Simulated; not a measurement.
**InTe: what the smearing changes**

How much do the results for InTe depend on the smearing?

Method: DFT, PBE, all-electron LAPW, scalar-relativistic.

## Step 1: Starting point

The structure is cubic, space group Pm-3m (No. 221). Conventional cell: a = 3.610 Å, b = 3.610 Å, c = 3.610 Å, α = 90.00°, β = 90.00°, γ = 90.00°. In (site symmetry m-3m) is surrounded by 8 Te at 3.13 Å. Around Te (site symmetry m-3m) lie 8 In at 3.13 Å.

As a file:

```cif
data_structure
_symmetry_space_group_name_H-M 'P 1'
_symmetry_Int_Tables_number 1
_cell_length_a 3.6100
_cell_length_b 3.6100
_cell_length_c 3.6100
_cell_angle_alpha 90.000
_cell_angle_beta 90.000
_cell_angle_gamma 90.000
_cell_volume 47.05
loop_
_atom_site_label
_atom_site_type_symbol
_atom_site_fract_x
_atom_site_fract_y
_atom_site_fract_z
_atom_site_occupancy
In1 In 0.00000 0.00000 0.00000 1
Te1 Te 0.50000 0.50000 0.50000 1
```

The geometry is a database entry used as it stands. It may stem from high pressure or temperature, or be incomplete, so it serves as a test cell.

Atoms are numbered in the order of the input: In1, Te2.

## Step 2: With Gaussian smearing of 0.05 eV

Input file input.yaml:

```yaml
crystal:
  lattice:
    - [3.61, 0.0, 0.0]
    - [0.0, 3.61, 0.0]
    - [0.0, 0.0, 3.61]
  atoms:
    - { symbol: In, position: [0.0, 0.0, 0.0] }
    - { symbol: Te, position: [0.5, 0.5, 0.5] }
kpoints:
  mp_grid: { grid: [10, 10, 10] }
scf:
  occupations: { method: gaussian, width: 0.05 }
hamiltonian:
  xc: pbe
  pseudopotentials: { kind: all_electron, lapw: { basis_error: 0.0005 } }
output:
  forces: true
  stress: true
  eigenvalues: true
```

## Step 3: With Fermi–Dirac smearing of 0.15 eV

input.yaml: that of step 2 with these lines changed.

```diff
@@ -11,3 +11,3 @@
 scf:
-  occupations: { method: gaussian, width: 0.05 }
+  occupations: { method: fermi_dirac, width: 0.15 }
 hamiltonian:
```

## Step 4: With Methfessel–Paxton smearing of 0.2 eV

input.yaml: that of step 3 with these lines changed.

```diff
@@ -11,3 +11,3 @@
 scf:
-  occupations: { method: fermi_dirac, width: 0.15 }
+  occupations: { method: methfessel_paxton, width: 0.2 }
 hamiltonian:
```

## Step 5: With Fermi–Dirac smearing of 0.28 eV

input.yaml: that of step 4 with these lines changed.

```diff
@@ -11,3 +11,3 @@
 scf:
-  occupations: { method: methfessel_paxton, width: 0.2 }
+  occupations: { method: fermi_dirac, width: 0.28 }
 hamiltonian:
```

## Step 6: With tetrahedron filling

input.yaml: that of step 5 with these lines changed.

```diff
@@ -11,3 +11,3 @@
 scf:
-  occupations: { method: fermi_dirac, width: 0.28 }
+  occupations: { method: tetrahedron }
 hamiltonian:
```

(Steps that only read results are left out.)

What does the calculation give? Wanted: pressure, lowest to highest.

The runs gave:

```
                                                                    quantity                                            value
largest change of energy from «Gaussian smearing of 0.05 eV» (zero smearing)  -7.4 meV/atom (Fermi–Dirac smearing of 0.28 eV)
                                          pressure, lowest to highest (LAPW)                               13.95 to 14.12 GPa
```

What this shows: Across the runs the energy spans 7.9 meV/atom. The pressure spans 0.17 GPa (LAPW, the tetrahedron run left out, since its derivatives are unreliable). Spin-orbit coupling is left out, though the cell holds Te; in elements this heavy it can shift bands and gaps by tenths of an eV.

Cost: 5 timed runs behind this (inputs of 2 atoms) needed 8.7 to 9.9 s of wall time each (median 9.6 s), on one thread (processor not recorded). The program was a development build.
